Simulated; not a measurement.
An 8-atom cell of NaNbSe2 (P6_3/mmc) from a materials database, relaxed with r2SCAN. Space group P6_3/mmc (No. 194), hexagonal; a = 3.566 Å, c = 14.840 Å in the conventional setting, 20.43 Å³ an atom. Around Na lie 6 Se at 2.92 Å; around Nb lie 6 Se at 2.63 Å; around Se lie 3 Nb at 2.63 Å and 3 Na at 2.92 Å.

4 runs of a plane-wave code on this cell differ in the functional (and in the settings that go with it). Levels are in eV from each run's valence top; v1 is the last filled band, c1 the first empty one.

Run A, mean stress -1.7 GPa (compression positive):

| point | v5 | v3 | v1 | c1 | c2 | c3 |
| --- | --- | --- | --- | --- | --- | --- |
| Γ | -2.33 | -2.30 | 0.00 | 3.05 | 3.05 | 3.10 |
| M | -3.11 | -2.56 | -1.22 | 2.96 | 2.98 | 3.07 |
| K | -4.29 | -3.53 | -0.19 | 1.96 | 1.97 | 3.11 |

Run B, mean stress +1.0 GPa (compression positive):

| point | v5 | v3 | v1 | c1 | c2 | c3 |
| --- | --- | --- | --- | --- | --- | --- |
| Γ | -2.06 | -2.03 | 0.00 | 1.75 | 1.75 | 1.82 |
| M | -2.68 | -2.17 | -1.01 | 1.68 | 1.69 | 1.85 |
| K | -3.71 | -3.07 | -0.24 | 1.00 | 1.00 | 1.80 |

Run C, mean stress 0.0 GPa (compression positive):

| point | v5 | v3 | v1 | c1 | c2 | c3 |
| --- | --- | --- | --- | --- | --- | --- |
| Γ | -2.22 | -2.20 | 0.00 | 1.88 | 1.88 | 1.96 |
| M | -2.89 | -2.37 | -1.05 | 1.80 | 1.82 | 1.96 |
| K | -3.93 | -3.29 | -0.25 | 1.06 | 1.06 | 2.00 |

Run D, mean stress -1.6 GPa (compression positive):

| point | v5 | v3 | v1 | c1 | c2 | c3 |
| --- | --- | --- | --- | --- | --- | --- |
| Γ | -2.30 | -2.27 | 0.00 | 2.38 | 2.38 | 2.43 |
| M | -3.06 | -2.51 | -1.17 | 2.29 | 2.30 | 2.39 |
| K | -4.22 | -3.47 | -0.19 | 1.34 | 1.34 | 2.44 |

Q: Match the runs to PBE, r2SCAN, HSE06, PBE0.

A: A is PBE0, B is PBE, C is r2SCAN, D is HSE06. In order of the gap: PBE 0.53, r2SCAN 0.70, HSE06 0.98, PBE0 1.61 eV. The stress vanishes for r2SCAN, which relaxed the cell.

Calculated for a static, non-magnetic cell.

The runs are scalar-relativistic, without spin-orbit coupling.

The program warns that its thresholds are loose for a hybrid's stress.

The meshes of the hybrids are coarse, so their gaps aren't converged to the digits shown.

Wall time of the runs with 8 atoms in the input: PBE band structure, 8.4 s; r2SCAN single point, 11 s; PBE relaxation, 21 s; r2SCAN relaxation, 42 s; HSE06 single point, 2.7 min; PBE0 single point, 2.7 min. They ran on 4 threads of Arm Neoverse V2. Launch command: `dft run input.yaml --threads 4 --pin off --max-ram 5529MiB --backend cpu --events-out ev --progress --plain --runs-dir out`. Each time covers all that its run computed. The hosts were shared with other jobs. The program was a development build.
